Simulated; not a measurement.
input.yaml

```yaml
crystal:
  lattice:
    - [4.735791114, 0.0, 0.0]
    - [0.0, 4.735791114, 0.0]
    - [0.0, 0.0, 4.735791114]
  atoms:
    - { symbol: Ca, position: [0.5, 0.5, 0.0] }
    - { symbol: Ca, position: [0.0, 0.5, 0.5] }
    - { symbol: Ca, position: [0.5, 0.0, 0.5] }
    - { symbol: Ge, position: [0.0, 0.0, 0.0] }
    - { symbol: O, position: [0.5, 0.5, 0.5] }
basis:
  ecutwfc: 420
kpoints:
  mp_grid: { grid: [8, 8, 8] }
  band_path: { path: [VBM, CBM], npoints: 2 }
hamiltonian:
  xc: pbe
scf:
  occupations: { method: gaussian, width: 0.1 }
output:
  forces: false
  stress: false
  eigenvalues: true
magnetization:
  noncollinear: true
  spin_orbit: true
checkpoint:
  read: start.run
  write: ck
  compress: false
  write_wavefunctions: false
  write_every: 100000
```

Launched with
```bash
dft run input.yaml --threads 1 --pin off --max-ram 2560MiB --backend cpu --events-out ev --progress --plain --runs-dir out
```

Theory: DFT PBE, spin-orbit coupling, plane waves, PAW.

Part of what the program printed, abridged (final results; tables in files aren't shown):

```
SCF 1 converged in 3 iterations: F = -10318.557253 eV  dr2 = 6.15e-9
SCF converged after 3 iterations
Magnetization: |M| = 0.0000 μB, M = (+0.0000, +0.0000, +0.0000) μB
Absolute magnetization: 0.0000 μB (∫|m|)
  site 0: m = (+0.0000, +0.0000, +0.0000) μB, |m| = 0.0000 μB  (R = 0.98 Å)
  site 1: m = (+0.0000, +0.0000, +0.0000) μB, |m| = 0.0000 μB  (R = 0.98 Å)
  site 2: m = (+0.0000, +0.0000, +0.0000) μB, |m| = 0.0000 μB  (R = 0.98 Å)
  site 3: m = (+0.0000, +0.0000, +0.0000) μB, |m| = 0.0000 μB  (R = 1.38 Å)
  site 4: m = (+0.0000, +0.0000, +0.0000) μB, |m| = 0.0000 μB  (R = 0.98 Å)
Free energy (F): -10318.557253 eV
Harris-Foulkes:  -10318.557253 eV  (|F-HF|=1.96e-8)
Internal energy: -10318.556610 eV  (E = F + TS)
E sigma→0 (E₀):  -10318.556931 eV
Entropy (-TS):   -0.000643 eV (-0.129 meV/atom)
Fermi energy:    9.071305 eV
--- Per-component energies (eV) ---
  E_band       = -525.220230
  E_kinetic    = 1124.462125
  E_local      = -4822.790938  (includes V_loc(G=0)·N_el)
  E_nonlocal   = 657.079624
  E_hartree    = 1867.375036
  E_xc         = -563.721767
  E_vxc        = -675.929477  (∫ρ·V_xc dr)
  E_paw        = -4753.556590  (= ΣΔE_a)
  E_vpaw       = -542.795961  (= ΣTr[D̂ρ^β])
  E_aug_tail   = 0.002788  (compensation charges beyond the density's cutoff)
  E_ewald      = -3827.406888
  E_smearing   = -0.000643  (= −TS)
--- Band table (eV; the first three rows and the last of 35) ---
  k-point 0: bands = ["-32.3332", "-32.3332", "-32.2255", "-32.2255", "-32.2255", "-32.2255", "-14.8127", "-14.8127", "-14.8127", "-14.8127", "-14.2300", "-14.2300", "-14.2280", "-14.2280", "-14.2280", "-14.2280", "-13.7291", "-13.7291", "-13.7291", "-13.7291", "-13.5046", "-13.5046", "-13.3570", "-13.3570", "-13.2565", "-13.2565", "-13.2565", "-13.2565", "-13.1530", "-13.1530", "-13.0163", "-13.0163", "-13.0163", "-13.0163", "-10.0465", "-10.0465", "0.9519", "0.9519", "4.7875", "4.7875", "4.8033", "4.8033", "4.8033", "4.8033", "8.9600", "8.9600", "9.0566", "9.0566", "9.0566", "9.0566", "9.1201", "9.1201", "9.1201", "9.1201", "9.7722", "9.7722", "9.7722", "9.7722", "9.7723", "9.7723"]
  k-point 1: bands = ["-32.3295", "-32.3295", "-32.2290", "-32.2290", "-32.2254", "-32.2254", "-14.8129", "-14.8129", "-14.8129", "-14.8129", "-14.2306", "-14.2306", "-14.2284", "-14.2284", "-14.2282", "-14.2282", "-13.7267", "-13.7267", "-13.7239", "-13.7239", "-13.4977", "-13.4977", "-13.3753", "-13.3753", "-13.2606", "-13.2606", "-13.2536", "-13.2536", "-13.1554", "-13.1554", "-13.0445", "-13.0445", "-13.0224", "-13.0224", "-9.9762", "-9.9762", "1.0105", "1.0105", "4.6482", "4.6482", "4.7751", "4.7751", "4.7847", "4.7847", "8.0025", "8.0025", "8.7600", "8.7600", "8.8449", "8.8449", "9.1768", "9.1768", "9.6305", "9.6305", "9.8268", "9.8268", "10.1462", "10.1462", "10.1649", "10.1649"]
  k-point 2: bands = ["-32.3194", "-32.3194", "-32.2388", "-32.2388", "-32.2253", "-32.2253", "-14.8133", "-14.8133", "-14.8133", "-14.8133", "-14.2324", "-14.2324", "-14.2291", "-14.2291", "-14.2286", "-14.2286", "-13.7209", "-13.7209", "-13.7113", "-13.7113", "-13.4838", "-13.4838", "-13.4161", "-13.4161", "-13.2749", "-13.2749", "-13.2442", "-13.2442", "-13.1637", "-13.1637", "-13.1031", "-13.1031", "-13.0371", "-13.0371", "-9.8108", "-9.8108", "1.1614", "1.1614", "4.3139", "4.3139", "4.7315", "4.7315", "4.7406", "4.7406", "6.9704", "6.9704", "8.4249", "8.4249", "8.5044", "8.5044", "9.5108", "9.5108", "9.9762", "9.9762", "10.0798", "10.0798", "10.8254", "10.8254", "10.8481", "10.8481"]
  k-point 34: bands = ["-32.2596", "-32.2596", "-32.2596", "-32.2596", "-32.2596", "-32.2596", "-14.8124", "-14.8124", "-14.8124", "-14.8124", "-14.3433", "-14.3433", "-14.2302", "-14.2302", "-14.2273", "-14.2273", "-14.2273", "-14.2273", "-13.6512", "-13.6512", "-13.6512", "-13.6512", "-13.3908", "-13.3908", "-13.2484", "-13.2484", "-13.1218", "-13.1218", "-13.1218", "-13.1218", "-13.0105", "-13.0105", "-13.0105", "-13.0105", "-8.8940", "-8.8940", "1.6852", "1.6852", "3.4853", "3.4853", "3.5072", "3.5072", "3.5072", "3.5072", "7.4888", "7.4888", "7.5753", "7.5753", "7.5753", "7.5753", "10.1387", "10.1387", "10.1472", "10.1472", "10.1472", "10.1472", "11.7612", "11.7612", "11.7612", "11.7612 ...
```

The calculation finished and met its thresholds.

Time: 3.4 min on 1 thread of Intel(R) Xeon(R) Processor @ 2.50GHz (Skylake/Cascade Lake), on a shared host, peak memory 0.66 GiB.

The run starts from the saved density of an earlier one, so iterations and time are fewer than from atoms.